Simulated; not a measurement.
Write the native input for the program that does the following.

```
Task                : relaxation of cell and atoms
Functional          : r2SCAN
Dispersion          : D4
Potentials or basis : built-in PAW
Cutoff              : 500 eV (not typed: the program's choice for these potentials)
k mesh              : 9 × 9 × 5
Occupations         : fermi-dirac, width 0.05 eV
Spin                : no spin polarisation
```

The system is TiSe2.

```
Se Ti
1.0
     3.53600    0.00000    0.00000
    -1.76800    3.06227    0.00000
     0.00000    0.00000    6.00400
Se Ti
2 1
Direct
  0.66667 0.33333 0.74480
  0.33333 0.66667 0.25520
  0.00000 0.00000 0.00000
```

One way to write it, as run:

input.yaml

```yaml
crystal:
  lattice:
    - [3.536, 0.0, 0.0]
    - [-1.768, 3.0622658278, 0.0]
    - [0.0, 0.0, 6.004]
  atoms:
    - { symbol: Se, position: [0.6666666667, 0.3333333333, 0.7448] }
    - { symbol: Se, position: [0.3333333333, 0.6666666667, 0.2552] }
    - { symbol: Ti, position: [0.0, 0.0, 0.0] }
hamiltonian:
  xc: r2scan
  pseudopotentials: { kind: paw }
  dispersion: d4
kpoints:
  mp_grid: { grid: [9, 9, 5] }
scf:
  occupations: { method: fermi_dirac, width: 0.05 }
output:
  forces: true
  stress: true
  write_density: true
  write_potential: true
  elf: true
  volumetric_format: npy
relax:
  f_tol: 0.01
  max_steps: 40
  cell: { stress_tol: 0.05 }
```

Potentials or basis: built-in PAW.

Run with:

```sh
$ dft run input.yaml --threads 2 --pin off --max-ram 5120MiB --backend cpu --events-out ev --progress --plain --runs-dir out
```

Results of the run:

```
Relaxed volume                         : 22.30 Å³/atom
Relaxed cell                           : a = 3.541 Å, b = 3.541 Å, c = 6.161 Å, α = 90.00°, β = 90.00°, γ = 120.00°
Space group after relaxing (to 0.05 Å) : P-3m1 (No. 164)
Energy gained by relaxing              : 2.5 meV/atom
Ionic steps                            : 6
Pressure after relaxing                : 0.0 GPa
Band gap on the k mesh                 : none (metal or under the smearing width)
```

Caveat: the plane-wave basis is chosen anew once the cell has moved, so the energies of steps on either side of that aren't comparable; the PAW data sets come from PBE, with cores solved anew for the run's functional, which leaves a small shift of forces and pressure.

Run time: 19 s on 2 threads of Intel(R) Xeon(R) 6975P-C (Granite Rapids), on a shared host, peak memory 0.62 GiB.
